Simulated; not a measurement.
In2Au: single point with PBE

The system is In2Au.

```
CELL_PARAMETERS angstrom
0.00000 3.25100 3.25100
3.25100 0.00000 3.25100
3.25100 3.25100 0.00000
ATOMIC_POSITIONS crystal
Au 0.00000 0.00000 0.00000
In 0.75000 0.75000 0.75000
In 0.25000 0.25000 0.25000
```

* Program: an electronic-structure code
* Task: single point
* Functional: PBE
* Potentials or basis: all-electron LAPW, scalar-relativistic
* Cutoff: 259 eV (chosen from the basis error)
* Basis error allowed: 0.001 eV/atom
* k mesh: 7 × 7 × 7
* Occupations: fermi-dirac, width 0.05 eV
* Spin: no spin polarisation

```json
{
 "Pressure": "6.0 GPa",
 "Band gap on the k mesh": "none (metal or under the smearing width)",
 "Loewdin charges": "Au +0.66; In -0.26 e"
}
```

Levels at points of the mesh, in eV from the Fermi level:
```csv
k point,band 39,band 40,band 41,band 42,band 43,band 44,band 45,band 46
"(0.00, 0.00, 0.00)",-4.85,-4.85,0.28,3.05,3.05,3.05,3.70,3.70
```

It took 10 s on 2 threads of Arm Neoverse V2, with other jobs on the host, peak memory 0.42 GiB.

The run has no spin-orbit coupling, so splittings on Au are missing.
